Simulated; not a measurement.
Na2Te:

```
Te Na
1.0
     0.00000    3.65700    3.65700
     3.65700    0.00000    3.65700
     3.65700    3.65700    0.00000
Te Na
1 2
Direct
  0.00000 0.00000 0.00000
  0.75000 0.75000 0.75000
  0.25000 0.25000 0.25000
```

Base run:

- Program: an electronic-structure code
- Functional: LDA
- Potentials or basis: all-electron LAPW, scalar-relativistic
- Cutoff: 132 eV
- Density cutoff: 526 eV
- Basis error allowed: 0.002 eV/atom
- k mesh: 6 × 6 × 6
- Occupations: fermi-dirac, width 0.05 eV
- Spin: no spin polarisation

Its results: band gap on the k mesh 1.84 eV, direct; pressure -1.6 GPa.

Problem. The run is repeated on the same cell with these changes: functional from LDA to PBEsol. What comes out?

Solution. Band gap on the k mesh 1.95 eV, direct; pressure -0.5 GPa.

PBEsol binds less tightly than LDA, so the same cell stands under more pressure.

Caveats: spin-orbit coupling is left out, which moves the levels of the heavy elements.

Not every run made on this cell is shown here.

Wall times with 3 atoms in the input: LDA band structure, 4.2 s; PBEsol band structure, 4.3 s. They ran on 2 threads of Arm Neoverse V1. This isn't a like-for-like benchmark. The hosts were shared, and the program was a development build.
